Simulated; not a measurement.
Cell and atoms are relaxed with the symmetry kept. Start:

Space group Pm-3m (No. 221). a = 3.187 Å, b = 3.187 Å, c = 3.187 Å, α = 90.00°, β = 90.00°, γ = 90.00°
```json
{"atom": "Ta", "site": "1b", "symmetry": "m-3m", "x": "0.5000", "y": "0.5000", "z": "0.5000"}
{"atom": "Ru", "site": "1a", "symmetry": "m-3m", "x": "0.0000", "y": "0.0000", "z": "0.0000"}
```

Level of theory: DFT r2SCAN, scalar-relativistic, plane waves, PAW.

Cutoff 500 eV; k points 14×14×14 on the computed 2-atom cell (Γ-centred); Gaussian smearing, width 0.10 eV; no spin polarisation.

Problem. What does it relax to?

Solution. The volume decreases by 0.48 Å³/atom to 15.70 Å³/atom, and the energy falls by 11.9 meV/atom. Final structure:
```cif
data_structure
_symmetry_space_group_name_H-M 'Pm-3m'
_symmetry_Int_Tables_number 221
_cell_length_a 3.1549
_cell_length_b 3.1549
_cell_length_c 3.1549
_cell_angle_alpha 90.000
_cell_angle_beta 90.000
_cell_angle_gamma 90.000
_cell_volume 31.40
loop_
_atom_site_label
_atom_site_type_symbol
_atom_site_symmetry_multiplicity
_atom_site_Wyckoff_symbol
_atom_site_fract_x
_atom_site_fract_y
_atom_site_fract_z
_atom_site_occupancy
Ta1 Ta 1 b 0.50000 0.50000 0.50000 1
Ru1 Ru 1 a 0.00000 0.00000 0.00000 1
```

Spin–orbit coupling is left out, which can shift energies with elements as heavy as these.

Timing: a run of the r2SCAN cell relaxation behind this (2 atoms in its input) took 45 s of wall time on one thread of Arm Neoverse V2. The command was `dft run input.yaml --threads 1 --pin off --max-ram 2560MiB --backend cpu --events-out ev --progress --plain --runs-dir out`. The host was shared, so the time is rough. The program was a development build.
